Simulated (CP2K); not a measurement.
The system is Ir.

```
CELL_PARAMETERS angstrom
2.70907 0.00000 0.00000
1.35453 2.34612 0.00000
1.35453 0.78204 2.21194
ATOMIC_POSITIONS crystal
Ir 0.00000 0.00000 0.00000
```

Program: CP2K 2026.2. Alike in all runs: task band structure; potentials or basis POTENTIAL_UZH Ir GTH-PBE-q17; TZVP-MOLOPT-PBE-GTH basis; no spin polarisation; cell as given; k mesh 12 × 12 × 12; smearing fermi-dirac 0.05 eV.

**Question.** Order these runs on this cell by their pressure, lowest first.
A. level LDA
B. level vdW-DF-cx; cutoff of the non-local correlation (Ry) 300
C. level PBEsol
D. level vdW-DF2; cutoff of the non-local correlation (Ry) 300
E. level r2SCAN

**Answer.** A (-6.2 GPa), C (-1.7 GPa), B (0.9 GPa), E (2.6 GPa), D (38.1 GPa).

Caveats: the potentials were made for another functional, which shifts forces and pressure; the basis of atomic orbitals isn't converged, which shifts pressures, moduli and gaps; the pressure on the cell as given is tens of GPa (some runs).

Runs at the PBE level aren't shown here.

Wall time of the runs: PBEsol band structure, 1.7 min; LDA band structure, 1.7 min; vdW-DF-cx band structure, 1.8 min; vdW-DF2 band structure, 1.8 min; r2SCAN band structure, 3.6 min. They ran on one thread of Arm Neoverse V2. Each time covers all that its run computed. The hosts were shared with other jobs, which can slow a run.
